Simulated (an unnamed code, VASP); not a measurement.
# YV6Sn6 in two plane-wave programs, part 2 of 2

Aim: how closely do two programs agree when they are given the same cell, functional and k mesh? The two relaxations start from unlike cells of this crystal (the structure described is the unnamed code's start), so only their ends are compared.

VASP 6.6.1 and the unnamed code.

So far: Starting point; VASP: relaxation of cell and atoms, PBEsol.

### Step 3. The unnamed code: relaxation of cell and atoms, PBEsol

Level of this step: the unnamed code beside VASP: Kohn-Sham DFT, plane waves, PBEsol (unnamed code).

The unnamed code runs on its default PAW (the set named soft_2) files.

Its own start cell and the same functional, mesh and smearing now go to the unnamed code, which takes its cutoff from its data sets.

The input, input.yaml:

```yaml
crystal:
  lattice:
    - [5.4788332654, 0.0, 0.0]
    - [-2.7394166327, 4.7448087909, 0.0]
    - [0.0, 0.0, 9.22869354]
  atoms:
    - { symbol: "Y", position: [0.0, 0.0, 0.0] }
    - { symbol: V, position: [0.5, 0.0, 0.75138818] }
    - { symbol: V, position: [0.0, 0.5, 0.75138818] }
    - { symbol: V, position: [0.5, 0.5, 0.75138818] }
    - { symbol: V, position: [0.5, 0.0, 0.24861182] }
    - { symbol: V, position: [0.0, 0.5, 0.24861182] }
    - { symbol: V, position: [0.5, 0.5, 0.24861182] }
    - { symbol: Sn, position: [0.0, 0.0, 0.67028839] }
    - { symbol: Sn, position: [0.0, 0.0, 0.32971161] }
    - { symbol: Sn, position: [0.33333333, 0.66666667, 0.5] }
    - { symbol: Sn, position: [0.66666667, 0.33333333, 0.5] }
    - { symbol: Sn, position: [0.33333333, 0.66666667, 0.0] }
    - { symbol: Sn, position: [0.66666667, 0.33333333, 0.0] }
kpoints:
  mp_grid: { grid: [6, 6, 4] }
hamiltonian:
  xc: pbesol
scf:
  occupations: { method: gaussian, width: 0.1 }
output:
  forces: true
  stress: true
  eigenvalues: true
relax:
  adjacent_minimum: "off"
  f_tol: 0.005
  max_steps: 60
  cell: { stress_tol: 0.03 }
```

On the command line:

```sh
> dft run input.yaml --threads 8 --pin off --max-ram 16384MiB --backend cpu --events-out ev --progress --plain --runs-dir out
```

Numbers of over 12 decimals in the logs are rounded to 6 here.

The log of the run:

```text
Engine: dft, aarch64-unknown-linux-gnu
Pseudopotentials: kind: paw
Pseudopotential: Y, paw, valence charge 11, recommended cutoff 420 eV (normal), Y.paw
Pseudopotential: V, paw, valence charge 13, recommended cutoff 420 eV (normal), V.paw
Pseudopotential: Sn, paw, valence charge 14, recommended cutoff 420 eV (normal), Sn.paw
Functional definition: PBEsol
  exchange = pbesol_x
  correlation = pbesol_c
Crystal: 13 atoms, lattice volume = 239.909 Å³
Basis set: ecut = 420 eV, 4621 PW (Γ), exchange–correlation on 80×80×128 points (8 copies of the dense FFT grid, shifted against one another)
Bands: 104, of which v1, the nominal top of the filled ones, is band 87 counted from 1 (86 counted from 0)
Symmetry: 24 space group operations
Space group: P6/mmm (ITA 191), of the structure as read, at distance tolerance 6.2e-5 Å
k-points: 21 of 144
Non-local potential: Y, projectors of the file, l = 0: 3, l = 1: 2, l = 2: 2, l = 3: 1
Non-local potential: V, projectors of the file, l = 0: 3, l = 1: 2, l = 2: 3, l = 3: 1
Non-local potential: Sn, projectors of the file, l = 0: 2, l = 1: 2, l = 2: 2, l = 3: 2
PAW form: soft (Blöchl's): semilocal exchange-correlation on the pseudo side does not see the compensation charge
PAW frozen core: Y, regenerated for the run's functional, and the local potential with it (the file was generated under x = pbe(κ = 0.804, μ = 0.219515), c = pbe(β = 0.066725))
PAW frozen core: V, regenerated for the run's functional, and the local potential with it (the file was generated under x = pbe(κ = 0.804, μ = 0.219515), c = pbe(β = 0.066725))
PAW frozen core: Sn, regenerated for the run's functional, and the local potential with it (the file was generated under x = pbe(κ = 0.804, μ = 0.219515), c = pbe(β = 0.066725))
PAW one-centre angular grid: Y, 590 points (default); XC on 64 Gauss nodes
PAW one-centre angular grid: V, 590 points (default); XC on 64 Gauss nodes
PAW one-centre angular grid: Sn, 590 points (default); XC on 64 Gauss nodes
Initial density: superposition of atomic densities (neutral atoms: chi_scale 0, normalization atom), corrected by the library's trained network
Initial wavefunctions: pseudopotential atomic-orbital guess
Functional: x = pbesol(κ = 0.804, μ = 0.123457), c = pbesol(β = 0.046)
SCF iter   1: F=—  HF=-56809.154361 eV  |F-HF|=—  |Δ(HF+E_count)|=         —  Δρ=9.43e-3  dr2=1.91e-1  ethr=1.77e-3  ⟨swp⟩=6.0  Hψ=7824  notcnv=0
preconditioner: auto → Kerker (q_TF=auto, 2.584 Å⁻¹)  [metal: Δε(μ)=0.021 eV  Ē_g=14.115 eV  σ=0.100 eV  W_gap=0.12  n_scr=66 (ndim 8)  ℏωp=26.6 eV  f_vac=0.000  D(μ)=4.86/eV (n_scr^D=34)]
SCF iter   2: F=—  HF=-56809.120804 eV  |F-HF|=—  |Δ(HF+E_count)|=   3.36e-2  Δρ=2.98e-3  dr2=2.39e-2  ethr=1.10e-4  ⟨swp⟩=2.0  Hψ=3002  notcnv=0  defer=174
SCF iter   3: F=—  HF=-56809.117023 eV  |F-HF|=—  |Δ(HF+E_count)|=   3.78e-3  Δρ=7.52e-4  dr2=4.07e-3  ethr=1.38e-5  ⟨swp⟩=2.0  Hψ=2452  notcnv=0  defer=174
SCF iter   4: F=—  HF=-56809.116423 eV  |F-HF|=—  |Δ(HF+E_count)|=   6.01e-4  Δρ=1.31e-4  dr2=3.84e-4  ethr=2.36e-6  ⟨swp⟩=2.0  Hψ=2509  notcnv=0  defer=174
SCF iter   5: F=—  HF=-56809.116379 eV  |F-HF|=—  |Δ(HF+E_count)|=   4.34e-5  Δρ=4.97e-5  dr2=1.87e-5  ethr=2.22e-7  ⟨swp⟩=2.0  Hψ=2542  notcnv=0  defer=174
SCF iter   6: F=—  HF=-56809.116629 eV  |F-HF|=—  |Δ(HF+E_count)|=   2.50e-4  Δρ=2.22e-5  dr2=3.15e-6  ethr=1.08e-8  ⟨swp⟩=2.0  Hψ=2829  notcnv=0  defer=174
SCF iter   7: F=—  HF=-56809.116628 eV  |F-HF|=—  |Δ(HF+E_count)|=   5.07e-7  Δρ=4.66e-6  dr2=1.37e-7  ethr=1.82e-9  ⟨swp⟩=2.0  Hψ=2826  notcnv=0  defer=174
SCF iter   8: F=-56809.116628 eV  HF=-56809.116628 eV  |F-HF|=2.27e-8  |Δ(HF+E_count)|=   2.48e-8  Δρ=3.00e-6  dr2=2.61e-8  ethr=5.78e-11  ⟨swp⟩=9.8  Hψ=8193  notcnv=0
SCF 1 converged in 8 iterations: F = -56809.116628 eV  dr2 = 2.61e-8
  greatest PAW one-centre occupation: 0.999 electrons in one spin orbital (limit 2), on the V atom at site 6 (counted from 0), in its partial waves of l = 0
relax step   1: F+E_penalty+E_count = -56809.11662820 eV  Δ(F+E_penalty+E_count) = +0.000e0 eV  max|allowed force component| = 2.810e-2 eV/Å  Δτ_max = 0.0000 Å  P = -3.231 GPa  Ω = 239.909 Å³  (8 SCF iters, dr2 threshold 1.00e-7 eV, accepted)
Crystal: 13 atoms, lattice volume = 225.067 Å³
Basis set: ecut = 420 eV, 4381 PW (Γ), exchange–correlation on 80×80×128 points (8 copies of the dense FFT grid, shifted against one another)
Initial density: handed on by an earlier stage of this run
Initial wavefunctions: those handed on with the density
iter 1 solved again at ethr=2.09e-4 eV; its pass at ethr=3.10e-3 eV (dr2=3.62e-1 eV) is discarded
SCF iter   1: F=—  HF=-56809.096806 eV  |F-HF|=—  |Δ(HF+E_count)|=         —  Δρ=6.13e-3  dr2=3.68e-1  ethr=2.09e-4  ⟨swp⟩=1.2  Hψ=10065  notcnv=0
[...]
SCF iter   4: F=—  HF=-56809.180195 eV  |F-HF|=—  |Δ(HF+E_count)|=   2.34e-9  Δρ=3.35e-7  dr2=2.32e-10  ethr=3.96e-12  ⟨swp⟩=2.1  Hψ=2893  notcnv=0
iter 5 did not close the SCF: its close was put off for the readings that it lacked (scf_convergence_deferred on its scf_iter line)
SCF iter   5: F=-56809.180195 eV  HF=-56809.180195 eV  |F-HF|=2.18e-11  |Δ(HF+E_count)|=  9.46e-11  Δρ=1.21e-7  dr2=3.65e-11  ethr=1.00e-12  ⟨swp⟩=1.0  Hψ=2184  notcnv=0
SCF iter   6: F=-56809.180195 eV  HF=-56809.180195 eV  |F-HF|=1.46e-11  |Δ(HF+E_count)|=  7.28e-12  Δρ=3.73e-8  dr2=3.83e-12  ethr=1.00e-12  ⟨swp⟩=3.1  Hψ=6779  notcnv=0
SCF 6 converged in 6 iterations: F = -56809.180195 eV  dr2 = 3.83e-12
relax step   6: F+E_penalty+E_count = -56809.18019540 eV  Δ(F+E_penalty+E_count) = +2.037e-3 eV  max|allowed force component| = 1.973e-4 eV/Å  Δτ_max = 0.0000 Å  P = -0.001 GPa  Ω = 233.811 Å³  stress off target by 5.61e-3 GPa  SCF on the basis re-selected at this cell (its energy is not comparable with the rows above)  (6 SCF iters)
basis re-selected at this cell: Δ(F+E_penalty+E_count) = +2.037e-3 eV, ΔP = -0.002 GPa vs the last step (what re-selecting the basis moved, of the pressure what is left beyond the Pulay correction that the steps carried, after the strain that the cell walked since its last selection, with what the two solves' SCF thresholds leave and, on support functions, any second-order correction that the steps lacked; it is no m [...]
SCF converged after 6 iterations
Free energy (F): -56809.180195 eV
Harris-Foulkes:  -56809.180195 eV  (|F-HF|=1.46e-11)
Internal energy: -56809.155759 eV  (E = F + TS)
E sigma→0 (E₀):  -56809.167977 eV
Entropy (-TS):   -0.024437 eV (-1.880 meV/atom)
Fermi energy:    14.866437 eV
--- Per-component energies (eV) ---
  E_band       = -1205.908641
  E_kinetic    = 3465.230851
  E_local      = -10808.962668  (includes V_loc(G=0)·N_el)
  E_nonlocal   = -388.779257
  E_hartree    = 5849.429041
  E_xc         = -3230.296670
  E_vxc        = -1778.590094  (∫ρ·V_xc dr)
  E_paw        = -33699.251456  (= ΣΔE_a)
  E_vpaw       = -3393.667221  (= ΣTr[D̂ρ^β])
  E_aug_tail   = 0.001550  (compensation charges beyond the density's cutoff)
  E_ewald      = -17999.283036
  E_core_change = 2.755886  (= ΣΔE_core)
  E_smearing   = -0.024437  (= −TS)
  E_closure    = 0.000000  (closes the sum)
  Σ components = -56809.180195   (vs F -56809.180195, Δ=0.00e0)
--- Forces (eV/Å), atoms counted from 1 ---
  atom   1  Y     -0.00000000     0.00000000     0.00000000
  atom   2  V     -0.00000000     0.00000000    -0.00006997
  atom   3  V      0.00000000    -0.00000000    -0.00006997
  atom   4  V      0.00000000    -0.00000000    -0.00006997
  atom   5  V     -0.00000000     0.00000000     0.00006997
  atom   6  V      0.00000000    -0.00000000     0.00006997
  atom   7  V      0.00000000    -0.00000000     0.00006997
  atom   8  Sn     0.00000000     0.00000000    -0.00019733
  atom   9  Sn     0.00000000     0.00000000     0.00019733
  atom  10  Sn     0.00000000    -0.00000000     0.00000000
  atom  11  Sn    -0.00000000     0.00000000     0.00000000
  atom  12  Sn     0.00000000     0.00000000     0.00000000
  atom  13  Sn     0.00000000    -0.00000000     0.00000000
  max |Σ_I F_I| component: 1.39e-17 eV/Å
--- Stress (GPa, compression-positive) ---
        0.001053      -0.000000       0.000000
        0.000000       0.001053       0.000000
        0.000000       0.000000      -0.005606
  P = ⅓ Tr σ = -0.0012 GPa (-0.012 kbar)
--- Band table (eV; the first three rows and the last of 21) ---
  k-point 0: bands = [... 83 lower, 13.7823, 13.8930, 14.0029, 14.0029, 15.2764, 15.2764, 16.0410, 16.1285, ... 13 higher]
  k-point 1: bands = [... 83 lower, 13.7715, 13.7715, 13.9876, 13.9876, 15.5866, 15.5866, 16.0534, 16.1155, ... 13 higher]
  k-point 2: bands = [... 83 lower, 13.8395, 13.8395, 13.9604, 13.9604, 16.0429, 16.0429, 16.0802, 16.0882, ... 13 higher]
  k-point 20: bands = [... 83 lower, 14.3737, 14.4297, 14.4297, 15.2779, 15.4172, 15.4172, 15.4791, 15.4791, ... 13 higher]
--- Relaxed structure (5 steps of the walk, 4 accepted, 1 SCFs on fresh bases) ---
  F+E_penalty+E_count = -56809.18019540 eV   max|allowed force component| = 1.973e-4 eV/Å   (the final SCF, on the basis selected at the relaxed cell)
  cell:  # Å, volume = 233.8106 Å³
    - [5.436490, 0.0, 0.0]
    - [-2.718245, 4.708139, 0.0]
    - [0.0, 0.0, 9.134742]
  atoms:
    - { symbol: Y, position: [0, 0, 0.0] }
    - { symbol: V, position: [0.5, 0, 0.751422] }
    - { symbol: V, position: [0.0, 0.5, 0.751422] }
    - { symbol: V, position: [0.5, 0.5, 0.751422] }
    - { symbol: V, position: [0.5, 0, 0.248578] }
    - { symbol: V, position: [0.0, 0.5, 0.248578] }
    - { symbol: V, position: [0.5, 0.5, 0.248578] }
    - { symbol: Sn, position: [0, 0, 0.669322] }
    - { symbol: Sn, position: [0, 0, 0.330678] }
    - { symbol: Sn, position: [0.333333, 0.666667, 0.5] }
    - { symbol: Sn, position: [0.666667, 0.333333, 0.5] }
    - { symbol: Sn, position: [0.333333, 0.666667, 0.0] }
    - { symbol: Sn, position: [0.666667, 0.333333, 0.0] }
```

The job ended after 25 s (8 threads of Arm Neoverse V2, shared host; peak memory 1.6 GiB).

Reading the cycles: dr2 is the Hartree energy of the density residual (eV), the measure of convergence; HF is the Harris–Foulkes estimate of the energy, which meets the free energy F at convergence.

### Step 4. Differences

Known differences besides the potentials themselves: the cutoff is 420 eV in the unnamed code and 500 eV in VASP; the unnamed code makes its cores anew for this functional, VASP keeps those of its PBE data sets; the unnamed code adds a Pulay correction to the stress that steers its cell, VASP none. Total energies have different zeros and are not compared.

Compared:

| quantity | unnamed code | VASP | difference |
| --- | --- | --- | --- |
| volume (Å³) | 233.81 | 233.85 | -0.02 % |
| edge a after relaxation, in the typed setting (Å) | 5.436 | 5.437 | -0.01 % |
| edge c after relaxation, in the typed setting (Å) | 9.135 | 9.134 | +0.01 % |

### Step 5. Summary of results

| Item | Value |
| --- | --- |
| difference in volume (relaxation of cell and atoms, PBEsol) | -0.015 % |

What this shows: The difference in volume is -0.015 % (relaxation of cell and atoms, PBEsol), within the 1.2 % picked in this series as the mark of a large difference, as far as the stopping tolerances let one tell. 1 further pair of this series is not shown here. Such differences can come from data sets, numerical settings and the points named under the comparisons, not from the functional's error against experiment.

[Lines on the potential files, build, host, timing and source positions are cut from VASP's logs without a mark.]

[Logs are printed without paths, hosts, clocks, repeated set-up lines and the standing remarks that a program may print on its own settings, such as how far it seeks lower states.]

[Hosts, paths, dates, database ids (printed as entryN), source tags and the programs' standing remarks are cut or masked in the printed files.]

[VASP runs that did not converge can be left out without a line of their own.]
